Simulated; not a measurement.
YbCu4Au

Level of theory: DFT, PBE, scalar-relativistic, no spin polarisation; plane waves to 420 eV with PAW datasets, 8×8×8 k-mesh, Gaussian smearing of 0.05 eV. The datasets are the program's generated set soft_2.

```cif
data_structure
_symmetry_space_group_name_H-M 'P 1'
_symmetry_Int_Tables_number 1
_cell_length_a 5.0493
_cell_length_b 5.0493
_cell_length_c 5.0493
_cell_angle_alpha 60.000
_cell_angle_beta 60.000
_cell_angle_gamma 60.000
_cell_volume 91.03
loop_
_atom_site_label
_atom_site_type_symbol
_atom_site_fract_x
_atom_site_fract_y
_atom_site_fract_z
_atom_site_occupancy
Au1 Au 0.25000 0.25000 0.25000 1
Cu1 Cu 0.62440 0.12681 0.62440 1
Cu2 Cu 0.62440 0.62440 0.12681 1
Cu3 Cu 0.62440 0.62440 0.62440 1
Cu4 Cu 0.12681 0.62440 0.62440 1
Yb1 Yb 0.00000 0.00000 0.00000 1
```

The chain of runs began from a structure of the Materials Project database, expanded in volume; all values here are this work's own. Such entries can be computed or ordered models and not known phases.

The cell above was scaled in volume, and the atoms were relaxed at each volume within its symmetry. Energies are counted from the cell above.

```json
{"V (Å³/atom)": "14.34", "ΔE (meV/atom)": "16.5", "P (GPa)": "6.8"}
{"V (Å³/atom)": "14.56", "ΔE (meV/atom)": "8.4", "P (GPa)": "4.7"}
{"V (Å³/atom)": "14.87", "ΔE (meV/atom)": "?", "P (GPa)": "?"}
{"V (Å³/atom)": "15.17", "ΔE (meV/atom)": "0.0", "P (GPa)": "0.0"}
{"V (Å³/atom)": "15.47", "ΔE (meV/atom)": "1.9", "P (GPa)": "-2.0"}
{"V (Å³/atom)": "15.78", "ΔE (meV/atom)": "7.3", "P (GPa)": "-3.7"}
{"V (Å³/atom)": "16.23", "ΔE (meV/atom)": "21.0", "P (GPa)": "-5.9"}
{"V (Å³/atom)": "16.69", "ΔE (meV/atom)": "40.4", "P (GPa)": "-7.8"}
```

Question: Fill in the withheld row.

Answer: ΔE (meV/atom): 2.0, P (GPa): 2.2.

Question: What do the points give for the equilibrium volume, the bulk modulus and its pressure derivative (third-order Birch–Murnaghan)?

Answer: V0 = 15.17 Å³/atom, B0 = 103 GPa, B0′ = 5.2.

B0·V0 = 103.3 GPa × 15.17 Å³ = 9.78 eV/atom sets the scale: near the minimum ΔE ≈ ½ B0 V0 x², with x = V/V0 − 1, and a pressure of 1.0 GPa squeezes the volume by about 1 %. At the ends of the curve: x = −5.5 % predicts 14.7 meV/atom and the run gives 16.5; x = +10.0 % predicts 49.2 meV/atom and the run gives 40.4. The curve is steeper than the parabola on the compressed side and flatter on the expanded side: the bulk modulus rises with pressure.

Without a U the 4f levels of Yb lie too near the Fermi level, so their share of the states there, and what hangs on it, is overstated. For elements this heavy, spin–orbit coupling would shift levels and gaps; it isn't included here. Spin polarisation wasn't allowed in this run, so with an open shell this may not be the ground state. The run is a metal.

Wall-clock times with 6 atoms in the input, where recorded: PBE relaxation (7 runs), 12 to 16 s each; PBE single point, 57 s. They ran on 4 threads of Arm Neoverse V2. Launch command: `dft run input.yaml --threads 4 --pin off --max-ram 7168MiB --backend cpu --events-out ev --progress --plain --runs-dir out`. The times give a sense of scale, and aren't a controlled comparison. The hosts were shared with other jobs. The program was a development build.
